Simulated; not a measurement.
CaGe2, space group P-3m1, the levels without and with spin-orbit coupling

Computed with the DFT code, driven from Python.

Contents of `cage2.cif`:
```cif
data_CaGe2
_cell_length_a 4.017155
_cell_length_b 4.017155
_cell_length_c 4.941871
_cell_angle_alpha 90.00000
_cell_angle_beta 90.00000
_cell_angle_gamma 120.00000
_symmetry_space_group_name_H-M 'P 1'
_symmetry_Int_Tables_number 1
loop_
_symmetry_equiv_pos_as_xyz
'x, y, z'
loop_
_atom_site_label
_atom_site_type_symbol
_atom_site_fract_x
_atom_site_fract_y
_atom_site_fract_z
Ca1 Ca    0.000000    0.000000    0.000000
Ge2 Ge    0.666667    0.333333    0.603888
Ge3 Ge    0.333333    0.666667    0.396112
```

Run as a notebook:

**Cell 1**
```python
import dft as az
from ase.io import read
```

**Cell 2**
```python
XC = "PBEsol"
MESH = (10, 10, 7)
```

**Cell 3**
```python
atoms = read("cage2.cif")
xtal = az.Crystal.from_ase(atoms)

calculation = xtal.calculation()
calculation = calculation.functional(XC).occupations(az.OccupationsMethod.FERMI_DIRAC)
calculation = calculation.kpoints(*MESH)
calculation = calculation.band_table()
for label, variant in (("scalar-relativistic", calculation), ("spin-orbit", calculation.spin(soc=True))):
    r = variant.run(threads=1, pin="off").report
    zero = r["band_edges_ev"][0] if r.get("band_edges_ev") else r["fermi_energy_ev"]
    near = [round(e - zero, 3) for e in r["eigenvalues_ev"][0] if abs(e - zero) < 2]
    print(label)
    print("  band edges (eV):", [round(e, 3) for e in r.get("band_edges_ev") or []] or "none reported")
    print("  levels at k =", r["kpoints_frac"][0], "within 2 eV of the zero:", near)
```
Output:
```text
DeckWarning: the atoms were moved onto the symmetric positions of the space group found under crystal.symmetry.tolerance 1.0e-5 (fractional; no operation is sought that the atoms, as they stand in a round, miss by more than twice it, and no atom is moved by [...]
DeckWarning: basis.ecutwfc = 420 eV, auto-derived from the records' recommended cutoffs: set by Ca (normal level)
scalar-relativistic
  band edges (eV): none reported
  levels at k = [0.0, 0.0, 0.0] within 2 eV of the zero: [-1.312, -1.312, 0.53]
spin-orbit
  band edges (eV): none reported
  levels at k = [0.0, 0.0, 0.0] within 2 eV of the zero: [-1.386, -1.386, -1.236, -1.236, 0.528, 0.528]
```

What to keep in mind:
- The computed bands are complete only to about 1.8 eV above the Fermi level.
- This cell is a computed structure, which may not be the phase found in nature.
- Gaps and levels are Kohn-Sham values on a finite set of k-points.
- Warnings are shown shortened and without file and line.
- With spin-orbit coupling each level holds one electron and, with inversion or at time-reversal points, comes in pairs; a window in energy can cut a split set.
- Run time: 41 s on 1 thread of Arm Neoverse V2, with other jobs on the host, peak memory 0.81 GiB.
